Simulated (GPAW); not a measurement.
# NaMgF3 (Pm-3m) in GPAW: reference runs

Reference runs on NaMgF3: the cell as given and a disturbed copy.

All numbers are computed with GPAW 26.7.0; they aren't measurements. Logs are shortened: lines on timing, memory, paths and dates and some standing lists are left out, and cuts for length are marked. The log counts tension as positive stress, the text compression.

## (1) The crystal as given

The structure is cubic, space group Pm-3m (No. 221). Conventional cell: a = 3.951 Å, b = 3.951 Å, c = 3.951 Å, α = 90.00°, β = 90.00°, γ = 90.00°. Mg (site symmetry m-3m) has 6 F at 1.98 Å as nearest neighbours. Na (site symmetry m-3m) has 12 F at 2.79 Å as nearest neighbours. F (site symmetry 4/mmm) has 2 Mg at 1.98 Å as nearest neighbours.

The cell comes from a database or a generator and needn't be the stable form of this composition.

## (2) Single point, PBE

File run.py:

```python
from ase import Atoms
from ase.dft.bandgap import bandgap
from ase.io import write
from ase.units import Bohr, GPa
from gpaw import GPAW, PW
from gpaw.elf import elf_from_dft_calculation

atoms = Atoms(['Mg', 'Na', 'F', 'F', 'F'],
              cell=[[3.950839, 0.0, 0.0],
                    [0.0, 3.950839, 0.0],
                    [0.0, 0.0, 3.950839]],
              scaled_positions=[[0.5, 0.5, 0.5],
                                [0.0, 0.0, 0.0],
                                [0.0, 0.5, 0.5],
                                [0.5, 0.0, 0.5],
                                [0.5, 0.5, 0.0]],
              pbc=True)

calc = GPAW(mode=PW(800),
            xc='PBE',
            kpts={'size': (7, 7, 7), 'gamma': True},
            occupations={'name': 'fermi-dirac', 'width': 0.05},
            nbands=33,
            convergence={'density': 1e-05, 'energy': 1e-05},
            maxiter=150,
            txt='gpaw.txt')
atoms.calc = calc
energy = atoms.get_potential_energy()
forces = atoms.get_forces()
stress = atoms.get_stress()
calc.write('gs.gpw')
write('result.traj', atoms)
print(f'Energy: {energy:.6f} eV')
print('Forces (eV/A):')
print(forces.round(4))
print('Stress (GPa):', (stress / GPa).round(3))
print('Fermi level:', round(calc.get_fermi_level(), 4), 'eV')
print(f'Gap: {bandgap(calc)[0]:.4f} eV, direct: {bandgap(calc, direct=True)[0]:.4f} eV')

# fields on the real-space grid
write('density.cube', atoms, data=calc.get_pseudo_density() * Bohr**3)
write('potential.cube', atoms, data=calc.get_electrostatic_potential())
write('elf.cube', atoms, data=elf_from_dft_calculation(calc).data)
```

Potentials or basis: GPAW PAW data sets (gpaw-data 1.2.1), pw.

Run with:

```bash
$ OMP_NUM_THREADS=1 python run.py
```

gpaw.txt:

```text
__  _  _
 | _ |_)|_||  |
 |__||  | ||/\| - 26.7.0

Input parameters:
  mode=PW(ecut=800.0),
  convergence={'density': 1e-05, 'energy': 1e-05},
  kpts=MonkhorstPack(size=(7, 7, 7), gamma=True),
  maxiter=150,
  nbands=33,
  occupations=Occupations(name='fermi-dirac', width=0.05),
  xc=XC(name='PBE')

Diagonalizing LCAO Hamiltonian
Converting LCAO to pw mode
   .---------.
  /|         |
 * |         |
 | |         |
 |F|   Mg    |
 | .--F------.
 |/    F    /
 Na--------*

Atoms  # Å, Bohr magnetons
|   | symbol |        x |        y |        z |    initial magnetic moments |
|---|--------|----------|----------|----------|-----------------------------|
| 0 |     Mg | 1.975420 | 1.975420 | 1.975420 | ( 0.0000,  0.0000,  0.0000) |
| 1 |     Na | 0.000000 | 0.000000 | 0.000000 | ( 0.0000,  0.0000,  0.0000) |
| 2 |      F | 0.000000 | 1.975420 | 1.975420 | ( 0.0000,  0.0000,  0.0000) |
| 3 |      F | 1.975420 | 0.000000 | 1.975420 | ( 0.0000,  0.0000,  0.0000) |
| 4 |      F | 1.975420 | 1.975420 | 0.000000 | ( 0.0000,  0.0000,  0.0000) |

Unit cell  # Å
| periodic |        x |        y |        z |  lengths |    angles |
|----------|----------|----------|----------|----------|-----------|
|      yes | 3.950839 | 0.000000 | 0.000000 | 3.950839 | 90.000000 |
|      yes | 0.000000 | 3.950839 | 0.000000 | 3.950839 | 90.000000 |
|      yes | 0.000000 | 0.000000 | 3.950839 | 3.950839 | 90.000000 |

Number of symmetries: 48
Symmetry operations  # r_c * U_cc + t_c -> r_c
|    | kind |            matrix            |
|----|------|------------------------------|
|  0 |  E   |  1, 0, 0,  0, 1, 0,  0, 0, 1 |
|  1 |  σ   |  1, 0, 0,  0, 1, 0,  0, 0,-1 |
|  2 |  σ   |  1, 0, 0,  0, 0, 1,  0, 1, 0 |
|  3 |  C4  |  1, 0, 0,  0, 0, 1,  0,-1, 0 |
|  4 |  C4  |  1, 0, 0,  0, 0,-1,  0, 1, 0 |
|  5 |  σ   |  1, 0, 0,  0, 0,-1,  0,-1, 0 |
|  6 |  σ   |  1, 0, 0,  0,-1, 0,  0, 0, 1 |
|  7 |  C2  |  1, 0, 0,  0,-1, 0,  0, 0,-1 |
|  8 |  σ   |  0, 1, 0,  1, 0, 0,  0, 0, 1 |
|  9 |  C2  |  0, 1, 0,  1, 0, 0,  0, 0,-1 |
| 10 |  C3  |  0, 1, 0,  0, 0, 1,  1, 0, 0 |
| 11 |  S6  |  0, 1, 0,  0, 0, 1, -1, 0, 0 |
| 12 |  S6  |  0, 1, 0,  0, 0,-1,  1, 0, 0 |
| 13 |  C3  |  0, 1, 0,  0, 0,-1, -1, 0, 0 |
| 14 |  C4  |  0, 1, 0, -1, 0, 0,  0, 0, 1 |
| 15 |  S4  |  0, 1, 0, -1, 0, 0,  0, 0,-1 |
| 16 |  C3  |  0, 0, 1,  1, 0, 0,  0, 1, 0 |
| 17 |  S6  |  0, 0, 1,  1, 0, 0,  0,-1, 0 |
| 18 |  σ   |  0, 0, 1,  0, 1, 0,  1, 0, 0 |
| 19 |  C4  |  0, 0, 1,  0, 1, 0, -1, 0, 0 |
| 20 |  C2  |  0, 0, 1,  0,-1, 0,  1, 0, 0 |
| 21 |  S4  |  0, 0, 1,  0,-1, 0, -1, 0, 0 |
| 22 |  S6  |  0, 0, 1, -1, 0, 0,  0, 1, 0 |
| 23 |  C3  |  0, 0, 1, -1, 0, 0,  0,-1, 0 |
| 24 |  S6  |  0, 0,-1,  1, 0, 0,  0, 1, 0 |
| 25 |  C3  |  0, 0,-1,  1, 0, 0,  0,-1, 0 |
| 26 |  C4  |  0, 0,-1,  0, 1, 0,  1, 0, 0 |
| 27 |  σ   |  0, 0,-1,  0, 1, 0, -1, 0, 0 |
| 28 |  S4  |  0, 0,-1,  0,-1, 0,  1, 0, 0 |
| 29 |  C2  |  0, 0,-1,  0,-1, 0, -1, 0, 0 |
| 30 |  C3  |  0, 0,-1, -1, 0, 0,  0, 1, 0 |
| 31 |  S6  |  0, 0,-1, -1, 0, 0,  0,-1, 0 |
| 32 |  C4  |  0,-1, 0,  1, 0, 0,  0, 0, 1 |
| 33 |  S4  |  0,-1, 0,  1, 0, 0,  0, 0,-1 |
| 34 |  S6  |  0,-1, 0,  0, 0, 1,  1, 0, 0 |
| 35 |  C3  |  0,-1, 0,  0, 0, 1, -1, 0, 0 |
| 36 |  C3  |  0,-1, 0,  0, 0,-1,  1, 0, 0 |
| 37 |  S6  |  0,-1, 0,  0, 0,-1, -1, 0, 0 |
| 38 |  σ   |  0,-1, 0, -1, 0, 0,  0, 0, 1 |
| 39 |  C2  |  0,-1, 0, -1, 0, 0,  0, 0,-1 |
| 40 |  σ   | -1, 0, 0,  0, 1, 0,  0, 0, 1 |
| 41 |  C2  | -1, 0, 0,  0, 1, 0,  0, 0,-1 |
| 42 |  C2  | -1, 0, 0,  0, 0, 1,  0, 1, 0 |
| 43 |  S4  | -1, 0, 0,  0, 0, 1,  0,-1, 0 |
| 44 |  S4  | -1, 0, 0,  0, 0,-1,  0, 1, 0 |
| 45 |  C2  | -1, 0, 0,  0, 0,-1,  0,-1, 0 |
| 46 |  C2  | -1, 0, 0,  0,-1, 0,  0, 0, 1 |
| 47 |  i   | -1, 0, 0,  0,-1, 0,  0, 0,-1 |

BZ-sampling:
  Number of BZ points: 343
  Number of IBZ points: 20

  Monkhorst-Pack size: [7, 7, 7]
  Monkhorst-Pack shift: [0, 0, 0]

K-points  # in reciprocal-cell coordinates
|     |                                coordinates |     weight |
|-----|--------------------------------------------|------------|
|   0 | (  0.00000000,   0.00000000,   0.00000000) | 0.00291545 |
|   1 | (  0.14285714,   0.00000000,   0.00000000) | 0.01749271 |
|   2 | (  0.14285714,   0.14285714,   0.00000000) | 0.03498542 |
|   3 | (  0.14285714,   0.14285714,   0.14285714) | 0.02332362 |
|   4 | (  0.28571429,   0.00000000,   0.00000000) | 0.01749271 |
|   5 | (  0.28571429,   0.14285714,   0.00000000) | 0.06997085 |
|   6 | (  0.28571429,   0.14285714,   0.14285714) | 0.06997085 |
|   7 | (  0.28571429,   0.28571429,   0.00000000) | 0.03498542 |
|   8 | (  0.28571429,   0.28571429,   0.14285714) | 0.06997085 |
|   9 | (  0.28571429,   0.28571429,   0.28571429) | 0.02332362 |
| ... |                                            |            |
|  19 | (  0.42857143,   0.42857143,   0.42857143) | 0.02332362 |

Plane wave coefficients: 3191
Cutoff: 800.0 eV

Spin-components: 1 (collinear spins)
Bands:           33
Projectors:      25
Spin-degeneracy: 2
Datatype:        complex128

Parallelization:
  kpt:    1
  domain: 1
  band:   1

Density:
  Valence electrons: 38.0
  Components: 1
  Grid points: [27 27 27]
  Charge: 0.0  # |e|

Potential:
  Grid points: [27 27 27]

species:
  Mg:
    name:    Magnesium
    Z:       12.0
    valence: 10
    core:    2
    charge:  0.0  # [|e|]
    compensation charges:
      type: gauss
      rc: 0.33  # [Å]
      lmax: 2
    cutoffs:
      filter: 1.86  # [Å]
      core: 0.54  # [Å]
    projectors
    | kind |    occ | energy [eV] | rcut [Å] |
    |------|--------|-------------|----------|
    |   2s |  2.000 |     -79.840 |    1.090 |
    |   3s |  2.000 |      -4.705 |    1.090 |
    |   2p |  6.000 |     -46.613 |    1.085 |
    |   3p |  0.000 |      -1.330 |    1.085 |
    |    d |        |       0.000 |    1.037 |

    Using partial waves for Mg as LCAO basis

  Na:
    name:    Sodium
    Z:       11.0
    valence: 7
    core:    4
    charge:  0.0  # [|e|]
    compensation charges:
      type: gauss
      rc: 0.37  # [Å]
      lmax: 2
    cutoffs:
      filter: 2.17  # [Å]
      core: 2.59  # [Å]
    projectors
    | kind |    occ | energy [eV] | rcut [Å] |
    |------|--------|-------------|----------|
    |   3s |  1.000 |      -2.744 |    1.201 |
    |   2p |  6.000 |     -28.672 |    1.217 |
    |   3p |  0.000 |      -0.743 |    1.217 |
    |    s |        |      24.468 |    1.201 |
    |    d |        |       0.000 |    1.238 |

    Using partial waves for Na as LCAO basis

  F:
    name:    Fluorine
    Z:       9.0
    valence: 7
    core:    2
    charge:  0.0  # [|e|]
    compensation charges:
      type: gauss
      rc: 0.20  # [Å]
      lmax: 2
    cutoffs:
      filter: 1.14  # [Å]
      core: 0.74  # [Å]
    projectors
    | kind |    occ | energy [eV] | rcut [Å] |
    |------|--------|-------------|----------|
    |   2s |  2.000 |     -29.898 |    0.635 |
    |   2p |  5.000 |     -11.110 |    0.635 |
    |    s |        |      -2.687 |    0.635 |
    |    p |        |      16.102 |    0.635 |
    |    d |        |       0.000 |    0.635 |

    Using partial waves for F as LCAO basis

Reference energy: -18010.497742  # eV

eigensolver:
  PPCG
  Converge bands: occupied
  niter=2

density mixing:
  MSR1-Mixer
  Pratt-step length: 0.05
  Maximum mixing coefficient: 0.75
  Old densities: 10
  SVD Regularization: 0.005
  Good broyden scale: 1.0
  Trust region scale: 1.0
  Backstep threshold: 4.0
  History deletion threshold: 6.0
  Fourier metric: weight=20.0, sigma=0.015

occupation numbers:
  Fermi-Dirac:
    width: 0.0500  # eV

poisson solver:
  ecut: 6400.0  # eV

xc functional:
  name: PBE with 2 nearest neighbor stencil

convergence criteria:
[... 6 lines left out ...]
|iter     | |      energy | eigst |  dens |
|---------|-|-------------|-------|-------|
|iter:   1| |  -25.755099 | -0.18 |       |
|iter:   2| |  -25.365411 | -1.90 | -1.13 |
|iter:   3| |  -24.221502 | -0.70 | -1.18 |
|iter:   4| |  -24.235387 | -3.11 | -1.64 |
|iter:   5| |  -24.247430 | -3.05 | -1.92 |
|iter:   6| |  -24.247594 | -4.89 | -3.00 |
|iter:   7| |  -24.247656c| -5.63 | -3.36 |
|iter:   8| |  -24.247657c| -7.07 | -4.34 |
|iter:   9| |  -24.247657c| -7.90c| -5.07c|

Converged in 9 steps
Energy contributions relative to reference atoms: (reference = -18010.497742)

Energy contributions:
  Kinetic:          26.002236
  Coulomb:         -24.580909
  Zero:              0.180163
  External:          0.000000
  Xc:              -25.849146
  Entropy:          -0.000000
  Spinorbit:         0.000000
  ----------------------------
  Free energy:     -24.247657
  Extrapolated:    -24.247657

dipole moment: (-15.467831, -15.467831, -15.467831)  # |e|*Ang

Fermi level: 0.731
Eigenvalues  # (at kpt = [0.000, 0.000, 0.000])
| band index |      eig [eV] | occ [0-2] |
|------------|---------------|-----------|
|          0 |       -71.522 |     2.000 |
|        ... |               |           |
|         11 |        -3.424 |     2.000 |
|         12 |        -3.424 |     2.000 |
|         13 |        -1.450 |     2.000 |
|         14 |        -1.450 |     2.000 |
|         15 |        -1.450 |     2.000 |
|         16 |        -1.252 |     2.000 |
[... 8 lines left out ...]
|         25 |        14.590 |     0.000 |
|         26 |        15.446 |     0.000 |
|        ... |               |           |
|         32 |        24.926 |     0.000 |

Gap: 5.967 eV
Transition (v -> c):
  (s=0, k=19, n=18, [0.43, 0.43, 0.43]) -> (s=0, k=0, n=19, [0.00, 0.00, 0.00])
Direct/indirect transitions are different
Direct gap: 6.371 eV
Transition at: (s=0, k=0, n=18, [0.00, 0.00, 0.00])

Forces  # eV/Ang
|       x |        y |        z |
|---------|----------|----------|
| 0.00000 |  0.00000 |  0.00000 |  # Mg   0
| 0.00000 |  0.00000 | -0.00000 |  # Na   1
| 0.00000 | -0.00000 |  0.00000 |  # F    2
| 0.00000 |  0.00000 |  0.00000 |  # F    3
| 0.00000 |  0.00000 |  0.00000 |  # F    4

Stress tensor  # eV/Ang^3
|        x |        y |        z |
|----------|----------|----------|
| 0.007077 | 0.000000 | 0.000000 |
| 0.000000 | 0.007077 | 0.000000 |
| 0.000000 | 0.000000 | 0.007077 |

# Writing to gs.gpw (mode='')
```

It took 34 s on 1 thread of Arm Neoverse V2, shared host; peak memory 0.21 GiB.

Results:

- Free energy: -24.2477 eV
- Pressure: -1.1 GPa
- Band gap on the k mesh: 5.97 eV, indirect (least direct gap 6.37 eV)

Levels at points of the mesh, in eV from the valence-band top:
```csv
k point,band 16,band 17,band 18,band 19,band 20,band 21,band 22,band 23
"(0.00, 0.00, 0.00)",-0.60,-0.40,-0.40,-0.40,5.97,13.37,13.56,13.56
```

Caveat: an odd mesh through Γ misses points on the zone boundary, where band edges often lie.

## (3) Single point, PBE (atoms moved at random, drawn with an rms of 0.05 Å)

File run.py:

```python
from ase import Atoms
from ase.dft.bandgap import bandgap
from ase.io import write
from ase.units import GPa
from gpaw import GPAW, PW

atoms = Atoms(['Mg', 'Na', 'F', 'F', 'F'],
              cell=[[3.950839, 0.0, 0.0],
                    [0.0, 3.950839, 0.0],
                    [0.0, 0.0, 3.950839]],
              scaled_positions=[[0.482108, 0.500567, 0.516623],
                                [0.008072, 0.006379, -0.004366],
                                [-0.004879, 0.500273, 0.506495],
                                [0.506393, -0.001586, 0.498559],
                                [0.503142, 0.508179, -0.00307]],
              pbc=True)

calc = GPAW(mode=PW(800),
            xc='PBE',
            kpts={'size': (7, 7, 7), 'gamma': True},
            occupations={'name': 'fermi-dirac', 'width': 0.05},
            nbands=33,
            convergence={'density': 1e-05, 'energy': 1e-05},
            maxiter=150,
            txt='gpaw.txt')
atoms.calc = calc
energy = atoms.get_potential_energy()
forces = atoms.get_forces()
stress = atoms.get_stress()
calc.write('gs.gpw')
write('result.traj', atoms)
print(f'Energy: {energy:.6f} eV')
print('Forces (eV/A):')
print(forces.round(4))
print('Stress (GPa):', (stress / GPa).round(3))
print('Fermi level:', round(calc.get_fermi_level(), 4), 'eV')
print(f'Gap: {bandgap(calc)[0]:.4f} eV, direct: {bandgap(calc, direct=True)[0]:.4f} eV')
```

Potentials or basis: GPAW PAW data sets (gpaw-data 1.2.1), pw.

Run with:

```bash
$ OMP_NUM_THREADS=1 python run.py
```

Wall time 4.9 min (1 thread of Arm Neoverse V2, shared host); peak memory 0.6 GiB.

It converged, with:

```
Free energy            : -24.1879 eV
Pressure               : -0.8 GPa
Largest force          : 1.043 eV/Å
Band gap on the k mesh : 5.96 eV, indirect (least direct gap 6.36 eV)
```

Forces on the atoms (eV/Å):
```
Mg   0.651 -0.026 -0.814
Na  -0.106 -0.025  0.051
F   -0.222 -0.052 -0.015
F   -0.174  0.190  0.025
F   -0.149 -0.086  0.754
```

Stress tensor (GPa, compression positive):
```
-0.80  0.03  0.11
 0.03 -1.22  0.01
 0.11  0.01 -0.24
```

Levels at points of the mesh, in eV from the valence-band top:
| k point | band 17 | band 18 | band 19 | band 20 | band 21 | band 22 |
| --- | --- | --- | --- | --- | --- | --- |
| (0.00, 0.00, 0.00) | -0.41 | -0.41 | -0.40 | 5.96 | 13.33 | 13.54 |

Caveat: an odd mesh through Γ misses points on the zone boundary, where band edges often lie.
